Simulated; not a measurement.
# P3N5: the band gap up the ladder of functionals

The task here is to estimate one member of a computed series from the others.

The runs shown are made with an electronic-structure code. PAW datasets, plane waves. (Simulation; spin polarisation is off.)

## The cell

The cell was relaxed beforehand with r2SCAN.

Space group Imm2 (No. 44), orthorhombic; conventional cell a = 2.616 Å, b = 12.933 Å, c = 4.432 Å, 9.37 Å³ an atom. Around P lie 5 N at 1.71–1.74 Å; around P lie 4 N at 1.57–1.67 Å; around N lie 3 P at 1.67–1.74 Å; around N lie 2 P at 1.57 Å; around N lie 3 P at 1.71–1.74 Å.

As a file:

Space group Imm2 (No. 44). a = 2.616 Å, b = 12.933 Å, c = 4.432 Å, α = 90.00°, β = 90.00°, γ = 90.00°
```json
{"atom": "P", "site": "4d", "symmetry": "m..", "x": "0.0000", "y": "0.3176", "z": "0.5440"}
{"atom": "P", "site": "2a", "symmetry": "mm2", "x": "0.0000", "y": "0.0000", "z": "0.6972"}
{"atom": "N", "site": "4d", "symmetry": "m..", "x": "0.5000", "y": "0.3961", "z": "0.4203"}
{"atom": "N", "site": "2b", "symmetry": "mm2", "x": "0.5000", "y": "0.0000", "z": "0.5001"}
{"atom": "N", "site": "4d", "symmetry": "m..", "x": "0.0000", "y": "0.2249", "z": "0.2703"}
```

Set-up of the first run:

File input.yaml:

```yaml
crystal:
  lattice:
    - [-1.3077547049, 6.4664167298, 2.2161778596]
    - [1.3077547049, -6.4664167298, 2.2161778596]
    - [1.3077547049, 6.4664167298, -2.2161778596]
  atoms:
    - { symbol: P, position: [0.8616475689, 0.5439994163, 0.3176481526] }
    - { symbol: P, position: [0.2263512638, 0.5439994163, 0.6823518474] }
    - { symbol: P, position: [0.6971664823, 0.6971664823, 0.0] }
    - { symbol: "N", position: [0.8164541448, 0.9203165451, 0.8961375997] }
    - { symbol: "N", position: [0.0241789454, 0.9203165451, 0.1038624003] }
    - { symbol: "N", position: [0.5000622906, 1.0000622906, 0.5] }
    - { symbol: "N", position: [0.4951858569, 0.2702696521, 0.2249162047] }
    - { symbol: "N", position: [0.0453534474, 0.2702696521, 0.7750837953] }
kpoints:
  mp_grid: { grid: [12, 12, 12] }
  band_path:
    path:
      - [[0.0, 0.0, 0.0], [0.5, -0.5, 0.5], [0.2602250446278, -0.2602250446278, 0.7397749553722]]
      - [[-0.2602250446278, 0.2602250446278, 0.2602250446278], [0.0, 0.0, 0.0], [0.2793644488268, 0.2793644488268, -0.2793644488268]]
      - [[0.7206355511732, -0.2793644488268, 0.2793644488268], [0.5, -0.5, 0.5]]
      - [[0.0, 0.0, 0.0], [1.469694664825e-17, 0.5, -1.469694664825e-17], [0.25, 0.25, 0.25], [0.5, -5.598204627316e-17, 5.598204627316e-17], [0.0, 0.0, 0.0], [7.323981263402e-18, -7.323981263402e-18, 0.5], [0.25, 0.25, 0.25]]
    npoints: 10
hamiltonian:
  xc: pbe
scf:
  occupations: { method: fermi_dirac, width: 0.02 }
  n_extra_bands: 6
output:
  forces: true
  stress: true
  eigenvalues: true
```

Launch:

```sh
> dft run input.yaml --threads 2 --pin off --max-ram 20275MiB --backend cpu --events-out ev --progress --plain --runs-dir out
```

Steps of the session up to this table: PBE bands along the symmetry lines; r2SCAN at the same geometry; HSE06; PBE0.

One of the session's tables, all rows but one given; the rest of the session is left out.

| level | gap (eV) |
| --- | --- |
| PBE | 2.72 |
| r2SCAN | 3.22 |
| HSE06 | 4.13 |
| PBE0 | ? |

Estimate the missing values for PBE0.

**Answer.** gap (eV): 4.89. In the column «gap (eV)» it is the highest.

Meshes: PBE 12×12×12, r2SCAN 12×12×12, HSE06 6×6×6, PBE0 6×6×6

What this shows: The gap runs from 2.72 eV (PBE) to 4.89 eV (PBE0). Against HSE06, PBE is short by 1.41 eV, at 66 % of it, and r2SCAN 78 %. PBE0 lies 0.76 eV above HSE06, which differs from it by screening the long-range exchange.

Limits of these values: Warnings in the runs' records: stress exchange threshold loose, stress scf threshold loose.

Wall-clock times with 8 atoms in the input: PBE band structure, 23 s on 2 threads; r2SCAN single point, 44 s on 2 threads; HSE06 single point, 4 min on one NVIDIA H100 GPU, with 2 threads; PBE0 single point, 4.4 min on one NVIDIA H100 GPU, with 2 threads. They ran on 2 threads of AMD EPYC 7R13 (Zen 3), plus one NVIDIA H100 GPU for 2 of the runs. The times give a sense of scale, and aren't a controlled comparison. The hosts were shared, so the times are rough. The program was a development build.
